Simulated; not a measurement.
Crystal: MoS2, a slab with vacuum.

```
Mo S
1.0
     3.18413    0.00000    0.00000
    -1.59206    2.75753    0.00000
     0.00000    0.00000   17.33460
Mo S
1 2
Direct
  0.00000 0.00000 0.00000
  0.33333 0.66667 0.91051
  0.33333 0.66667 0.08949
```

Base run:

* Program: an electronic-structure code
* Functional: LDA
* Potentials or basis: all-electron LAPW, scalar-relativistic
* Cutoff: 241 eV
* Density cutoff: 966 eV
* Basis error allowed: 0.002 eV/atom
* k mesh: 10 × 10 × 2
* Occupations: fermi-dirac, width 0.05 eV
* Spin: no spin polarisation

Its results: band gap on the k mesh 1.73 eV, indirect (least direct gap 1.92 eV); largest force 0.390 eV/Å.

Problem. The run is repeated on the same cell with these changes: functional from LDA to r2SCAN. What comes out?

Solution. Band gap on the k mesh 1.82 eV, indirect (least direct gap 2.03 eV); largest force 0.018 eV/Å.

A k mesh can miss the band edges.

Not every run made on this cell is shown here.

Wall-clock times with 3 atoms in the input: LDA band structure, 36 s; r2SCAN band structure, 40 s. They ran on 2 threads of Arm Neoverse V1. The times give a sense of scale, and aren't a controlled comparison. The hosts were shared, and the program was a development build.
